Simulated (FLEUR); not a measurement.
Here is a FLEUR MaX-R8.1 (later development tree) calculation.

inp.xml

```xml
<?xml version="1.0" encoding="UTF-8" standalone="no"?>
<fleurInput fleurInputVersion="0.39">
   <comment>
      AlP                                                                                                 
   </comment>
   <calculationSetup>
      <cutoffs Kmax="4.73" Gmax="14.7" GmaxXC="14.7" numbands="0"/>
      <scfLoop itmax="60" minDistance="0.00001" maxIterBroyd="15" imix="Anderson" alpha="0.05" precondParam="0.0" spinf="2.0" sdNocoIR="T"/>
      <coreElectrons ctail="T" frcor="F" kcrel="0" coretail_lmax="0"/>
      <xcFunctional name="PBEs" relativisticCorrections="F"/>
      <magnetism jspins="1"/>
      <soc l_soc="F" theta="0.0" phi="0.0" spav="F"/>
      <expertModes spex="0" secvar="F"/>
      <geometryOptimization l_f="F" forcealpha="1.0" forcemix="BFGS" epsdisp="0.00001" epsforce="0.00001"/>
      <ldaU l_linMix="F" mixParam="0.05" spinf="1.0"/>
   </calculationSetup>
   <cell>
      <bzIntegration valenceElectrons="22.0" mode="hist" fermiSmearingEnergy="0.00183747">
         <kPointListSelection listName="default-1"/>
         <!-- k-points included here -->
         <xi:include xmlns:xi="http://www.w3.org/2001/XInclude" href="kpts.xml"> </xi:include>
      </bzIntegration>
      <!-- symmetry operations included here -->
      <xi:include xmlns:xi="http://www.w3.org/2001/XInclude" href="sym.xml"> </xi:include>
      <bulkLattice scale="1.0">
         <bravaisMatrix>
            <row-1>    0.0000000000000000     5.1504485525972994     5.1504485525972994</row-1>
            <row-2>    5.1504485525972994     0.0000000000000000     5.1504485525972994</row-2>
            <row-3>    5.1504485525972994     5.1504485525972994     0.0000000000000000</row-3>
         </bravaisMatrix>
      </bulkLattice>
   </cell>
   <atomSpecies>
      <species name="Phosphorous (P)" element="P" atomicNumber="15">
         <mtSphere radius="2.07" gridPoints="685" logIncrement="0.017"/>
         <atomicCutoffs lmax="8" lnonsphr="6"/>
         <electronConfig flipSpins="F">
            <coreConfig>(1s1/2) (2s1/2)</coreConfig>
            <valenceConfig>(2p1/2) (2p3/2) (3s1/2) (3p1/2) (3p3/2)</valenceConfig>
            <stateOccupation state="(3p1/2)" spinUp="0.500000" spinDown="0.500000"/>
            <stateOccupation state="(3p3/2)" spinUp="1.000000" spinDown="1.000000"/>
         </electronConfig>
         <energyParameters s="3" p="3" d="3" f="4"/>
         <lo type="SCLO" l="1" n="2" eDeriv="0"/>
         <lo type="SCLO" l="0" n="3" eDeriv="2"/>
         <lo type="SCLO" l="2" n="3" eDeriv="2"/>
         <lo type="SCLO" l="3" n="4" eDeriv="2"/>
      </species>
      <species name="Aluminum (Al)" element="Al" atomicNumber="13">
         <mtSphere radius="2.07" gridPoints="685" logIncrement="0.017"/>
         <atomicCutoffs lmax="8" lnonsphr="6"/>
         <electronConfig flipSpins="F">
            <coreConfig>(1s1/2)</coreConfig>
            <valenceConfig>(2s1/2) (2p1/2) (2p3/2) (3s1/2) (3p1/2) (3p3/2)</valenceConfig>
            <stateOccupation state="(3p1/2)" spinUp="0.166667" spinDown="0.166667"/>
            <stateOccupation state="(3p3/2)" spinUp="0.333333" spinDown="0.333333"/>
         </electronConfig>
         <energyParameters s="3" p="3" d="3" f="4"/>
         <lo type="SCLO" l="0" n="2" eDeriv="0"/>
         <lo type="SCLO" l="1" n="2" eDeriv="0"/>
         <lo type="SCLO" l="2" n="3" eDeriv="2"/>
         <lo type="SCLO" l="3" n="4" eDeriv="2"/>
      </species>
   </atomSpecies>
   <atomGroups>
      <atomGroup species="Phosphorous (P)">
         <relPos label="                   1">-1.000/4.000 -1.000/4.000 -1.000/4.000</relPos>
         <force calculate="T" relaxXYZ="TTT"/>
      </atomGroup>
      <atomGroup species="Aluminum (Al)">
         <relPos label="                   2">.0000000000 .0000000000 .0000000000</relPos>
         <force calculate="T" relaxXYZ="TTT"/>
      </atomGroup>
   </atomGroups>
   <output dos="F" band="F" slice="F">
      <checks vchk="F" cdinf="F"/>
      <bandDOS minEnergy="-.5*Htr" maxEnergy="0.5*Htr" sigma="0.015" storeEVData="T"/>
      <vacuumDOS vacdos="F" integ="F" star="F" nstars="0" locx1="0.0" locy1="0.0" locx2="0.0" locy2="0.0" nstm="0" tworkf="0.0"/>
      <unfoldingBand unfoldBand="F" supercellX="1" supercellY="1" supercellZ="1"/>
      <plotting iplot="0" polar="F">
         <plot TwoD="T" vec1="  1.0  0.0  0.0" vec2="  0.0  1.0  0.0" vec3="  0.0  0.0  1.0" zero="  0.0  0.0  0.0" file="plot"/>
      </plotting>
      <chargeDensitySlicing numkpt="0" minEigenval="0.0" maxEigenval="0.0" nnne="0" pallst="F"/>
      <specialOutput eonly="F"/>
      <moessbauerParams electricFieldGradient="T" isomerShift="T" coreHyperfine="T" valenceHyperfine="T"/>
      <magneticCircularDichroism mcd="F" energyLo="-10.0" energyUp="0.0"/>
   </output>
  <!-- We include the file relax.xml here to enable relaxations (see documentation) -->
  <xi:include xmlns:xi="http://www.w3.org/2001/XInclude" href="relax.xml"> <xi:fallback/> </xi:include>
</fleurInput>
```

File crystal.txt:

```
AlP
&input cartesian=F /
0.0000000000  2.7255000000  2.7255000000
2.7255000000  0.0000000000  2.7255000000
2.7255000000  2.7255000000  0.0000000000
1.8897261246
1.0 1.0 1.0

2
15 0.7500000000  0.7500000000  0.7500000000
13 0.0000000000  0.0000000000  0.0000000000

&kpt div1=8 div2=8 div3=8 gamma=T /
```

inp.xml (bands)

```
<?xml version="1.0" encoding="UTF-8" standalone="no"?>
<fleurInput fleurInputVersion="0.39">
   <comment>
      AlP                                                                                                 
   </comment>
   <calculationSetup>
      <cutoffs Kmax="4.73" Gmax="14.7" GmaxXC="14.7" numbands="0"/>
      <scfLoop itmax="60" minDistance="0.00001" maxIterBroyd="15" imix="Anderson" alpha="0.05" precondParam="0.0" spinf="2.0" sdNocoIR="T"/>
      <coreElectrons ctail="T" frcor="F" kcrel="0" coretail_lmax="0"/>
      <xcFunctional name="PBEs" relativisticCorrections="F"/>
      <magnetism jspins="1"/>
      <soc l_soc="F" theta="0.0" phi="0.0" spav="F"/>
      <expertModes spex="0" secvar="F"/>
      <geometryOptimization l_f="F" forcealpha="1.0" forcemix="BFGS" epsdisp="0.00001" epsforce="0.00001"/>
      <ldaU l_linMix="F" mixParam="0.05" spinf="1.0"/>
   </calculationSetup>
   <cell>
      <bzIntegration valenceElectrons="22.0" mode="hist" fermiSmearingEnergy="0.00183747">
         <kPointListSelection listName="path-1"/>
         <!-- k-points included here -->
         <xi:include xmlns:xi="http://www.w3.org/2001/XInclude" href="kpts.xml"> </xi:include>
      </bzIntegration>
      <!-- symmetry operations included here -->
      <xi:include xmlns:xi="http://www.w3.org/2001/XInclude" href="sym.xml"> </xi:include>
      <bulkLattice scale="1.0">
         <bravaisMatrix>
            <row-1>    0.0000000000000000     5.1504485525972994     5.1504485525972994</row-1>
            <row-2>    5.1504485525972994     0.0000000000000000     5.1504485525972994</row-2>
            <row-3>    5.1504485525972994     5.1504485525972994     0.0000000000000000</row-3>
         </bravaisMatrix>
      </bulkLattice>
   </cell>
   <atomSpecies>
      <species name="Phosphorous (P)" element="P" atomicNumber="15">
         <mtSphere radius="2.07" gridPoints="685" logIncrement="0.017"/>
         <atomicCutoffs lmax="8" lnonsphr="6"/>
         <electronConfig flipSpins="F">
            <coreConfig>(1s1/2) (2s1/2)</coreConfig>
            <valenceConfig>(2p1/2) (2p3/2) (3s1/2) (3p1/2) (3p3/2)</valenceConfig>
            <stateOccupation state="(3p1/2)" spinUp="0.500000" spinDown="0.500000"/>
            <stateOccupation state="(3p3/2)" spinUp="1.000000" spinDown="1.000000"/>
         </electronConfig>
         <energyParameters s="3" p="3" d="3" f="4"/>
         <lo type="SCLO" l="1" n="2" eDeriv="0"/>
         <lo type="SCLO" l="0" n="3" eDeriv="2"/>
         <lo type="SCLO" l="2" n="3" eDeriv="2"/>
         <lo type="SCLO" l="3" n="4" eDeriv="2"/>
      </species>
      <species name="Aluminum (Al)" element="Al" atomicNumber="13">
         <mtSphere radius="2.07" gridPoints="685" logIncrement="0.017"/>
         <atomicCutoffs lmax="8" lnonsphr="6"/>
         <electronConfig flipSpins="F">
            <coreConfig>(1s1/2)</coreConfig>
            <valenceConfig>(2s1/2) (2p1/2) (2p3/2) (3s1/2) (3p1/2) (3p3/2)</valenceConfig>
            <stateOccupation state="(3p1/2)" spinUp="0.166667" spinDown="0.166667"/>
            <stateOccupation state="(3p3/2)" spinUp="0.333333" spinDown="0.333333"/>
         </electronConfig>
         <energyParameters s="3" p="3" d="3" f="4"/>
         <lo type="SCLO" l="0" n="2" eDeriv="0"/>
         <lo type="SCLO" l="1" n="2" eDeriv="0"/>
         <lo type="SCLO" l="2" n="3" eDeriv="2"/>
         <lo type="SCLO" l="3" n="4" eDeriv="2"/>
      </species>
   </atomSpecies>
   <atomGroups>
      <atomGroup species="Phosphorous (P)">
         <relPos label="                   1">-1.000/4.000 -1.000/4.000 -1.000/4.000</relPos>
         <force calculate="T" relaxXYZ="TTT"/>
      </atomGroup>
      <atomGroup species="Aluminum (Al)">
         <relPos label="                   2">.0000000000 .0000000000 .0000000000</relPos>
         <force calculate="T" relaxXYZ="TTT"/>
      </atomGroup>
   </atomGroups>
   <output dos="F" band="T" slice="F">
      <checks vchk="F" cdinf="F"/>
      <bandDOS minEnergy="-.5*Htr" maxEnergy="0.5*Htr" sigma="0.015" storeEVData="T"/>
      <vacuumDOS vacdos="F" integ="F" star="F" nstars="0" locx1="0.0" locy1="0.0" locx2="0.0" locy2="0.0" nstm="0" tworkf="0.0"/>
      <unfoldingBand unfoldBand="F" supercellX="1" supercellY="1" supercellZ="1"/>
      <plotting iplot="0" polar="F">
         <plot TwoD="T" vec1="  1.0  0.0  0.0" vec2="  0.0  1.0  0.0" vec3="  0.0  0.0  1.0" zero="  0.0  0.0  0.0" file="plot"/>
      </plotting>
      <chargeDensitySlicing numkpt="0" minEigenval="0.0" maxEigenval="0.0" nnne="0" pallst="F"/>
      <specialOutput eonly="F"/>
      <moessbauerParams electricFieldGradient="T" isomerShift="T" coreHyperfine="T" valenceHyperfine="T"/>
      <magneticCircularDichroism mcd="F" energyLo="-10.0" energyUp="0.0"/>
   </output>
  <!-- We include the file relax.xml here to enable relaxations (see documentation) -->
  <xi:include xmlns:xi="http://www.w3.org/2001/XInclude" href="relax.xml"> <xi:fallback/> </xi:include>
</fleurInput>
```

Potentials or basis: all-electron, FLAPW.

Command:

```console
$ inpgen -f crystal.txt -profile fastHighL
$ # inp.xml edited to the form shown
$ fleur_MPI
$ fleur_MPI   # second run, on inp.xml (bands)
```

(1) What does it give for the band gap on the k mesh?

(2) What does it give for the band gap along the path?

Answers

(1) 1.43 eV, indirect (least direct gap 3.24 eV).

(2) 1.43 eV, indirect (least direct gap 3.24 eV).

**Measured values to compare with.**

From a printed reference work, data compilation, for a bulk crystal of AlP at 4.2 K: band gap 2.505 eV (indirect).

Measured gap of AlP: 2.505 eV (indirect; 4.2 K; a printed reference work, data compilation). This calculation gives 1.43 eV (-1.07 eV). The value is that of PBEsol, without temperature or zero-point motion. Semilocal functionals fall short of measured gaps as a rule.

Timing: the PBEsol band structure behind this (2 atoms in its input) took 70 s (wall time) on one thread of Arm Neoverse V2. Command: `inpgen -f crystal.txt -profile fastHighL; fleur_MPI; fleur_MPI (bands)`. The host was shared, so the time is rough.
